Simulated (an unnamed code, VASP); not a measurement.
CuCl: VASP beside the unnamed code

```
CELL_PARAMETERS angstrom
1.90530 1.10002 3.05433
-1.90530 1.10002 3.05433
0.00000 -2.20005 3.05433
ATOMIC_POSITIONS crystal
Cu 0.01131 0.01131 0.01131
Cl 0.75569 0.75569 0.75569
```

Alike in both runs: task single point; functional r2SCAN; k mesh 3 × 3 × 3; occupations gaussian, width 0.1 eV; no spin polarisation.

```csv
,VASP,unnamed code
version,VASP 6.6.1,unnamed code
potentials or method,"VASP PAW PBE potentials, release 64 (Cu, Cl)","scalar-relativistic, plane waves, PAW"
plane-wave cutoff (eV),520,500
valence electrons in the cell,18,26
```

The unnamed code gave:

| Item | Value |
| --- | --- |
| gap on the k mesh at the Fermi level (eV) | 0.95 |
| least direct gap on the mesh (eV) | 0.95 |
| pressure (GPa) | 0.7 |
| largest component of the traceless stress (GPa) | 0.20 |
| rms of the force components (eV/Å) | 0.009 |

Question: What did VASP give for the same quantities?

Answer: gap on the k mesh at the Fermi level (eV): 0.93; least direct gap on the mesh (eV): 0.93; pressure (GPa): 0.7; largest component of the traceless stress (GPa): 0.18; rms of the force components (eV/Å): 0.008.

Atom by atom the forces differ by 0.000 eV/Å (rms over components). With one functional, cell and mesh, what is left measures potentials, basis and numerics. The two sets of potentials don't hold the same shells in valence.

Caveats: the k mesh is coarse (spacing up to 0.67 Å⁻¹), so the values aren't converged; the PAW data sets were made with another functional, which shifts forces and pressure a little (VASP). r2SCAN opens gaps a little over a GGA but as a rule still falls short of measured ones.

Run times:

|  | VASP | unnamed code |
| --- | --- | --- |
| wall time | not given | 5.8 s |
| run on | 1 core | 1 thread |
| processor | Intel Xeon Platinum 8259CL (Skylake/Cascade Lake) | not recorded |
| launch command | `mpirun -np 1 vasp_std > vasp.out` | `dft run input.yaml --threads 1 --pin off --max-ram 1331MiB --backend cpu --events-out ev --progress --plain --runs-dir out` |

Each run was timed once on a shared host, so it is rough. A run may also have computed things that aren't shown. The unnamed code was a development build.
